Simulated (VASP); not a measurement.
# InAs (P6_3mc) in VASP: further runs

One crystal, InAs, is run at these levels: PBEsol+D4, PBEsol+rVV10, RPBE+D3, RPBE+D3(BJ), RPBE+D4; tasks: relaxation of cell and atoms.

All numbers are computed with VASP 6.6.1; they aren't measurements. Logs are shortened: lines on timing, memory, paths and dates and some standing lists are left out, and cuts for length are marked.

### 1 The crystal as given

The structure is hexagonal, space group P6_3mc (No. 186). Conventional cell: a = 4.311 Å, b = 4.311 Å, c = 7.089 Å, α = 90.00°, β = 90.00°, γ = 120.00°. In (site symmetry 3m) has 4 As at 2.64 to 2.65 Å as nearest neighbours. As (site symmetry 3m) is surrounded by 4 In at 2.64 to 2.65 Å.

Measurements of this composition are mostly on another form, of space group No. 216.

### 2 Relaxation of cell and atoms, PBEsol+D4

The input, INCAR:

```
SYSTEM = InAs
  ALGO = Normal
  EDIFF = 1E-6
  EDIFFG = -0.005
  ENCUT = 600
  GGA = PS
  IBRION = 2
  ISIF = 3
  ISMEAR = -1
  IVDW = 13
  LASPH = .True.
  LCHARG = .False.
  LREAL = .False.
  LWAVE = .False.
  NELM = 100
  NSW = 40
  PREC = Accurate
  SIGMA = 0.05
```

The input, KPOINTS:

```
k-points
0
Gamma
  7 7 4
  0 0 0
```

The input, POSCAR:

```
InAs
1.0
    4.3113997005      0.0000000000      0.0000000000
   -2.1556998503      3.7337816665      0.0000000000
    0.0000000000      0.0000000000      7.0887855800
In As
2 2
Direct
    0.3333333333      0.6666666667      0.0005881400
    0.6666666667      0.3333333333      0.5005881400
    0.3333333333      0.6666666667      0.3749118600
    0.6666666667      0.3333333333      0.8749118600
```

Potentials or basis: VASP PAW PBE potentials, release 64 (In_d, As).

Command:

```console
$ cat potpaw_PBE.64/In_d/POTCAR potpaw_PBE.64/As/POTCAR > POTCAR
$ mpirun -np 1 vasp_std > vasp.out
```

OUTCAR:

```text
SYSTEM = InAs
   EDIFF = 1E-6
   EDIFFG = -0.005
   ENCUT = 600
   GGA = PS
   IBRION = 2
   ISIF = 3
   ISMEAR = -1
   IVDW = 13
   LASPH = .True.
   LREAL = .False.
   NELM = 100
   NSW = 40
   PREC = Accurate

 ion  position               nearest neighbor table
   1  0.333  0.667  0.001-   4 2.64   4 2.64   4 2.64   3 2.65
   2  0.667  0.333  0.501-   3 2.64   3 2.64   3 2.64   4 2.65
   3  0.333  0.667  0.375-   2 2.64   2 2.64   2 2.64   1 2.65
   4  0.667  0.333  0.875-   1 2.64   1 2.64   1 2.64   2 2.65

  LATTYP: Found a hexagonal cell.
 ALAT       =     4.3113997005
 C/A-ratio  =     1.6441958697

  Lattice vectors:

 A1 = (   4.3113997005,   0.0000000000,   0.0000000000)
 A2 = (  -2.1556998503,   3.7337816665,   0.0000000000)
 A3 = (   0.0000000000,   0.0000000000,   7.0887855800)

Analysis of symmetry for initial positions (statically):
=====================================================================
 Subroutine PRICEL returns:
 Original cell was already a primitive cell.

 Routine SETGRP: Setting up the symmetry group for a
 hexagonal supercell.

 Subroutine GETGRP returns: Found 12 space group operations
 (whereof  6 operations were pure point group operations)
 out of a pool of 24 trial point group operations.

The static configuration has the point symmetry C_3v.
 The point group associated with its full space group is C_6v.

Analysis of symmetry for dynamics (positions and initial velocities):
=====================================================================
 Subroutine PRICEL returns:
 Original cell was already a primitive cell.

 Routine SETGRP: Setting up the symmetry group for a
 hexagonal supercell.

 Subroutine GETGRP returns: Found 12 space group operations
 (whereof  6 operations were pure point group operations)
 out of a pool of 24 trial point group operations.

The dynamic configuration has the point symmetry C_3v.
 The point group associated with its full space group is C_6v.

 Subroutine INISYM returns: Found 12 space group operations
 (whereof  6 operations are pure point group operations),
 and found     1 'primitive' translations

----------------------------------------------------------------------------------------

                                     Primitive cell

  volume of cell :     114.1140

  direct lattice vectors                    reciprocal lattice vectors
     4.311399700  0.000000000  0.000000000     0.231943236  0.133912490  0.000000000
    -2.155699850  3.733781667  0.000000000     0.000000000  0.267824980  0.000000000
     0.000000000  0.000000000  7.088785580     0.000000000  0.000000000  0.141067887

  length of vectors
     4.311399700  4.311399701  7.088785580     0.267824980  0.267824980  0.141067887

  position of ions in fractional coordinates (direct lattice)
     0.333333333  0.666666667  0.000588140
     0.666666667  0.333333333  0.500588140
     0.333333333  0.666666667  0.374911860
     0.666666667  0.333333333  0.874911860

  ion indices of the primitive-cell ions
   primitive index   ion index
                 1           1
                 2           2
                 3           3
                 4           4

----------------------------------------------------------------------------------------

 KPOINTS: k-points

Automatic generation of k-mesh.
 Grid dimensions read from file:
 generate k-points for:    7    7    4

 Generating k-lattice:

  Cartesian coordinates                     Fractional coordinates (reciprocal lattice)
     0.033134748  0.019130356  0.000000000     0.142857143 -0.000000000  0.000000000
     0.000000000  0.038260711  0.000000000     0.000000000  0.142857143  0.000000000
     0.000000000  0.000000000  0.035266972     0.000000000  0.000000000  0.250000000

  Length of vectors
     0.038260711  0.038260711  0.035266972

  Shift w.r.t. Gamma in fractional coordinates (k-lattice)
     0.000000000  0.000000000  0.000000000

 Subroutine IBZKPT returns following result:
 ===========================================

 Found     24 irreducible k-points:

 Following reciprocal coordinates:
            Coordinates               Weight
  0.000000  0.000000  0.000000      1.000000
  0.142857 -0.000000  0.000000      6.000000
  0.285714 -0.000000  0.000000      6.000000
  0.428571  0.000000  0.000000      6.000000
  0.142857  0.142857  0.000000      6.000000
  0.285714  0.142857  0.000000     12.000000
[... 16 lines left out ...]
  0.428571  0.142857  0.500000      6.000000
  0.285714  0.285714  0.500000      6.000000
   k-points           NKPTS =     24   k-points in BZ     NKDIM =     24   number of bands    NBANDS=     22
   number of dos      NEDOS =    301   number of ions     NIONS =      4
   total plane-waves  NPLWV =  77760
   dimension x,y,z NGX =    36 NGY =   36 NGZ =   60
   dimension x,y,z NGXF=    72 NGYF=   72 NGZF=  120
   ions per type =               2   2
   NGX,Y,Z   is equivalent  to a cutoff of  13.88, 13.88, 14.07 a.u.
   NGXF,Y,Z  is equivalent  to a cutoff of  27.76, 27.76, 28.14 a.u.
 SYSTEM =  InAs
   PREC   = accura    normal or accurate (medium, high low for compatibility)
   ISTART =      0    job   : 0-new  1-cont  2-samecut
   ICHARG =      2    charge: 1-file 2-atom 10-const
   ISPIN  =      1    spin polarized calculation?
   LNONCOLLINEAR =      F non collinear calculations
   LSORBIT =      F    spin-orbit coupling
   LASPH  =      T    aspherical Exc in radial PAW
   ENCUT  =  600.0 eV  44.10 Ry    6.64 a.u.   8.61  8.61 14.16*2*pi/ulx,y,z
   NELM   =    100;   NELMIN=  2; NELMDL= -5     # of ELM steps
   EDIFF  = 0.1E-05   stopping-criterion for ELM
   LREAL  =      F    real-space projection
   EDIFFG = -.5E-02   stopping-criterion for IOM
   NSW    =     40    number of steps for IOM
   IBRION =      2    ionic relax: 0-MD 1-quasi-New 2-CG
   NFREE  =      1    steps in history (QN), initial steepest desc. (CG)
   ISIF   =      3    stress and relaxation
   ISYM   =      2    0-nonsym 1-usesym 2-fastsym
   POTIM  = 0.5000    time-step for ionic-motion
   TEBEG  =    0.0;   TEEND  =   0.0 temperature during run
   PSTRESS=    0.0 pullay stress
   NELECT =      36.0000    total number of electrons
   NUPDOWN=      -1.0000    fix difference up-down
   EMIN   =  10.00;   EMAX   =-10.00  energy-range for DOS
   EFERMI =   0.00;   METHOD = LEGACY
   ISMEAR =    -1;   SIGMA  =   0.05  broadening in eV -4-tet -1-fermi 0-gaus
   EFERMI_NEDOS =   21; number of points for ismear=-14 and -15
   IALGO  =     38    algorithm
   IMIX   =      4    mixing-type and parameters
     AMIX     =   0.40;   BMIX     =  1.00
     AMIX_MAG =   1.60;   BMIX_MAG =  1.00
  volume/ion in A,a.u.               =      28.53       192.52
  Fermi-wavevector in a.u.,A,eV,Ry     =   1.114455  2.106015 16.898580  1.242011
  Thomas-Fermi vector in A             =   2.251050
   LORBIT       =      0    0 simple, 1 ext, 2 COOP (PROOUT), +10 PAW based schemes
   GGA     = PS    functional components
   LHFCALC =     F    Hartree Fock is set to
   AEXX    =    0.0000 exact exchange contribution
   IVDW    =    13    specifies the selected vdW correction
   LEPSILON=     F    determine dielectric tensor
   LRPA    =     F    only Hartree local field effects (RPA)
 conjugate gradient relaxation of ions
 non-spin polarized calculation
  energy-cutoff  :      600.00
  volume of cell :      114.11
 maximum number of plane-waves:      3841
 NGX is ok and might be reduce to    36
   NGX = 17   NGY = 17   NGZ = 29

--------------------------------------- Ionic step        1  -------------------------------------------

 number of electron      35.9999994 magnetization

 Free energy of the ion-electron system (eV)
  ---------------------------------------------------
  ext. energy  EPLUGINS =         0.00000000
  ---------------------------------------------------
  free energy    TOTEN  =       -16.94119256 eV

  energy without entropy =      -16.94000419  energy(sigma->0) =      -16.94059838

 E-fermi :   4.1339     XC(G=0):  -9.1389

 val. band max:        4.1128152238   @ k =   0.0000   0.0000   0.0000
 cond. band min:       4.6989333757   @ k =   0.0000   0.0000   0.0000
 fundamental gap:      0.5861181519
 Fermi energy:         4.1338981232

 k-point     1 :       0.0000    0.0000    0.0000
  band No.  band energies     occupation
      1     -10.3260      2.00000
      2     -10.2136      2.00000
      3     -10.2094      2.00000
      4     -10.2094      2.00000
      5     -10.1914      2.00000
      6     -10.1914      2.00000
[... 14 lines left out ...]
     21       7.7973      0.00000
     22       7.7973      0.00000
[... 809 lines left out ...]
 POSITION                                       TOTAL-FORCE (eV/Angst)
 -----------------------------------------------------------------------------------
     -0.00000      2.46633      0.00438        -0.000000      0.000000     -0.002189
      2.13591      1.23317      3.51385        -0.000000      0.000000     -0.002189
     -0.00000      2.46633      2.63123         0.000000     -0.000000      0.002189
      2.13591      1.23317      6.14070         0.000000     -0.000000      0.002189
 -----------------------------------------------------------------------------------
    total drift:                               -0.000000      0.000000     -0.006139

  FREE ENERGIE OF THE ION-ELECTRON SYSTEM (eV)
  ---------------------------------------------------
  free  energy   TOTEN  =       -17.7434741842 eV

  energy  without entropy=      -17.7423154509  energy(sigma->0) =      -17.74289482

--------------------------------------- Ionic step        7  -------------------------------------------

 number of electron      35.9999999 magnetization

 Free energy of the ion-electron system (eV)
  ---------------------------------------------------
  ext. energy  EPLUGINS =         0.00000000
  ---------------------------------------------------
  free energy    TOTEN  =       -16.93617512 eV

  energy without entropy =      -16.93501626  energy(sigma->0) =      -16.93559569

 E-fermi :   4.4153     XC(G=0):  -9.2625

 val. band max:        4.3953814428   @ k =   0.0000   0.0000   0.0000
 cond. band min:       5.0276586730   @ k =   0.0000   0.0000   0.0000
 fundamental gap:      0.6322772301
 Fermi energy:         4.4153307563

 k-point     1 :       0.0000    0.0000    0.0000
  band No.  band energies     occupation
      1     -10.1147      2.00000
      2      -9.9880      2.00000
      3      -9.9827      2.00000
      4      -9.9827      2.00000
      5      -9.9627      2.00000
      6      -9.9627      2.00000
[... 14 lines left out ...]
     21       8.0852      0.00000
     22       8.0852      0.00000
[... 599 lines left out ...]
 POSITION                                       TOTAL-FORCE (eV/Angst)
 -----------------------------------------------------------------------------------
     -0.00000      2.46627      0.00437        -0.000000      0.000000     -0.000292
      2.13586      1.23314      3.51375        -0.000000      0.000000     -0.000292
     -0.00000      2.46627      2.63117         0.000000     -0.000000      0.000292
      2.13586      1.23314      6.14055         0.000000     -0.000000      0.000292
 -----------------------------------------------------------------------------------
    total drift:                               -0.000000      0.000000      0.000641

  FREE ENERGIE OF THE ION-ELECTRON SYSTEM (eV)
  ---------------------------------------------------
  free  energy   TOTEN  =       -17.7434754003 eV

  energy  without entropy=      -17.7423165357  energy(sigma->0) =      -17.74289597

 reached required accuracy - stopping structural energy minimisation
```

Run time: 2.7 min. Hardware: 1 thread of AMD EPYC 9R45 (Zen 5), shared host; peak memory 0.28 GiB.

What came out:

- Free energy: -17.7435 eV
- Relaxed volume: 27.73 Å³/atom
- Relaxed cell: a = 4.272 Å, b = 4.272 Å, c = 7.019 Å, α = 90.00°, β = 90.00°, γ = 120.00°
- Space group after relaxing (to 0.05 Å): P6_3mc (No. 186)
- Energy gained by relaxing: 4.1 meV/atom
- Ionic steps: 7
- Pressure after relaxing: 0.0 GPa
- Band gap on the k mesh: none (metal or under the smearing width)
- Dispersion energy per atom: -0.202 eV

Step by step:
```csv
step,energy change (eV),largest force (eV/Å),pressure (GPa),volume (Å³)
1,0.0000,0.0021,-1.58,114.11
2,-0.0135,0.0027,0.71,109.52
3,-0.0165,0.0030,0.04,110.86
4,-0.0165,0.0029,-0.04,110.93
5,-0.0165,0.0004,-0.03,110.93
6,-0.0165,0.0022,-0.04,110.92
7,-0.0165,0.0003,-0.02,110.92
```

Final structure:
```cif
data_structure
_symmetry_space_group_name_H-M 'P 1'
_symmetry_Int_Tables_number 1
_cell_length_a 4.2717
_cell_length_b 4.2717
_cell_length_c 7.0188
_cell_angle_alpha 90.000
_cell_angle_beta 90.000
_cell_angle_gamma 120.000
_cell_volume 110.92
loop_
_atom_site_label
_atom_site_type_symbol
_atom_site_fract_x
_atom_site_fract_y
_atom_site_fract_z
_atom_site_occupancy
In1 In 0.33333 0.66667 0.00062 1
In2 In 0.66667 0.33333 0.50062 1
As1 As 0.33333 0.66667 0.37488 1
As2 As 0.66667 0.33333 0.87488 1
```

Caveat: the PAW data sets were made with another functional, which shifts forces and pressure a little; pairwise dispersion overbinds metals, which lowers pressure and volume; this crystal is a semiconductor, whose small gap the functional closes, so the metal is an error of the method.

### 3 Relaxation of cell and atoms, PBEsol+rVV10

The input, INCAR:

```
SYSTEM = InAs
PREC     = Accurate       ! precision mode
ENCUT    = 600            ! plane-wave cutoff, eV
EDIFF    = 1E-6           ! SCF threshold, eV
ISMEAR   = -1             ! smearing method
SIGMA    = 0.05           ! smearing width, eV
LREAL    = .False.        ! projectors in reciprocal space
LASPH    = .True.         ! aspherical terms in the spheres
NELM     = 60             ! most SCF steps
ALGO     = Normal         ! electronic algorithm
ISIF     = 3              ! what is computed and relaxed
LWAVE    = .False.        ! write WAVECAR
LCHARG   = .False.        ! write CHGCAR
GGA      = PS             ! functional
LUSE_VDW = .True.       
IVDW_NL  = 2            
BPARAM   = 20.0         
CPARAM   = 0.0093       
IBRION   = 2              ! ionic algorithm
NSW      = 60             ! ionic steps
EDIFFG   = -0.02          ! ionic threshold
```

The input, KPOINTS:

```
regular mesh
0
Gamma
  7 7 4
  0 0 0
```

POSCAR is that of step 2.

Potentials or basis: VASP PAW PBE potentials, release 64 (In_d, As).

Command:

```console
$ cat potpaw_PBE.64/In_d/POTCAR potpaw_PBE.64/As/POTCAR > POTCAR
$ mpirun -np 1 vasp_std > vasp.out
```

Wall time 4.1 min (1 thread of AMD EPYC 9R45 (Zen 5), shared host); peak memory 0.55 GiB.

Results (log left out):

```
Free energy                            : -16.4504 eV
Relaxed volume                         : 28.09 Å³/atom
Relaxed cell                           : a = 4.290 Å, b = 4.290 Å, c = 7.050 Å, α = 90.00°, β = 90.00°, γ = 120.00°
Space group after relaxing (to 0.05 Å) : P6_3mc (No. 186)
Energy gained by relaxing              : 1.2 meV/atom
Ionic steps                            : 3
Pressure after relaxing                : 0.0 GPa
Band gap on the k mesh                 : none (metal or under the smearing width)
```

Step by step:
| step | energy change (eV) | largest force (eV/Å) | pressure (GPa) | volume (Å³) |
| --- | --- | --- | --- | --- |
| 1 | 0.0000 | 0.0044 | -0.84 | 114.11 |
| 2 | -0.0039 | 0.0002 | 0.34 | 111.67 |
| 3 | -0.0047 | 0.0019 | 0.02 | 112.35 |

Final structure:
```cif
data_structure
_symmetry_space_group_name_H-M 'P 1'
_symmetry_Int_Tables_number 1
_cell_length_a 4.2898
_cell_length_b 4.2898
_cell_length_c 7.0496
_cell_angle_alpha 90.000
_cell_angle_beta 90.000
_cell_angle_gamma 120.000
_cell_volume 112.35
loop_
_atom_site_label
_atom_site_type_symbol
_atom_site_fract_x
_atom_site_fract_y
_atom_site_fract_z
_atom_site_occupancy
In1 In 0.33333 0.66667 0.00061 1
In2 In 0.66667 0.33333 0.50061 1
As1 As 0.33333 0.66667 0.37489 1
As2 As 0.66667 0.33333 0.87489 1
```

Levels at points of the mesh, in eV from the Fermi level:
| k point | band 15 | band 16 | band 17 | band 18 | band 19 | band 20 | band 21 | band 22 |
| --- | --- | --- | --- | --- | --- | --- | --- | --- |
| (0.00, 0.00, 0.00) | -1.06 | -0.38 | -0.12 | -0.02 | -0.02 | 0.58 | 3.66 | 3.66 |
| (0.00, 0.00, 0.50) | -0.60 | -0.60 | -0.60 | -0.60 | 1.14 | 1.14 | 4.30 | 4.30 |

Caveat: the PAW data sets were made with another functional, which shifts forces and pressure a little; pairwise dispersion overbinds metals, which lowers pressure and volume; this crystal is a semiconductor, whose small gap the functional closes, so the metal is an error of the method.

### 4 Relaxation of cell and atoms, RPBE+D3

The input, INCAR:

```
  PREC = Accurate
  ENCUT = 600
  EDIFF = 1E-6
  ISMEAR = -1
  SIGMA = 0.05
  LREAL = False
  LASPH = True
  NELM = 80
  ALGO = Normal
  ISIF = 3
  LWAVE = False
  LCHARG = False
  GGA = RP
  IVDW = 11
  IBRION = 2
  NSW = 40
  EDIFFG = -0.01
```

The input, KPOINTS:

```
regular mesh
0
Gamma
  7 7 4
```

POSCAR is that of step 3.

Command:

```console
$ cat potpaw_PBE.64/In_d/POTCAR potpaw_PBE.64/As/POTCAR > POTCAR
$ mpirun -np 1 vasp_std > vasp.out
```

Wall time 1.9 min (1 thread of AMD EPYC 9R45 (Zen 5), shared host); peak memory 0.29 GiB.

Results (log left out):

- Free energy: -15.2788 eV
- Relaxed volume: 29.33 Å³/atom
- Relaxed cell: a = 4.353 Å, b = 4.353 Å, c = 7.151 Å, α = 90.00°, β = 90.00°, γ = 120.00°
- Space group after relaxing (to 0.05 Å): P6_3mc (No. 186)
- Energy gained by relaxing: 3.6 meV/atom
- Ionic steps: 3
- Pressure after relaxing: 0.0 GPa
- Largest force after relaxing: 0.009 eV/Å
- Band gap on the k mesh: none (metal or under the smearing width)
- Dispersion energy per atom: -0.310 eV

Forces in eV/Å, atoms in the order of the input:
```
In   0.000  0.000 -0.009
In   0.000  0.000 -0.009
As   0.000  0.000  0.009
As   0.000  0.000  0.009
```

The path:
| step | energy change (eV) | largest force (eV/Å) | pressure (GPa) | volume (Å³) |
| --- | --- | --- | --- | --- |
| 1 | 0.0000 | 0.0111 | 1.47 | 114.11 |
| 2 | -0.0126 | 0.0156 | -0.46 | 118.50 |
| 3 | -0.0144 | 0.0086 | 0.00 | 117.33 |

Final structure:
```
CELL_PARAMETERS angstrom
4.35276 0.00000 0.00000
-2.17638 3.76960 0.00000
0.00000 0.00000 7.15096
ATOMIC_POSITIONS crystal
In 0.33333 0.66667 0.00064
In 0.66667 0.33333 0.50064
As 0.33333 0.66667 0.37486
As 0.66667 0.33333 0.87486
```

Levels at points of the mesh, in eV from the Fermi level:
```tsv
k point	band 15	band 16	band 17	band 18	band 19	band 20	band 21	band 22
(0.00, 0.00, 0.00)	-0.99	-0.39	-0.11	-0.03	-0.03	0.69	3.75	3.75
(0.00, 0.00, 0.50)	-0.56	-0.56	-0.56	-0.56	1.20	1.20	4.37	4.37
```

Caveat: the PAW data sets were made with another functional, which shifts forces and pressure a little; pairwise dispersion overbinds metals, which lowers pressure and volume; this crystal is a semiconductor, whose small gap the functional closes, so the metal is an error of the method.

(Continued in part 2 of 2.)
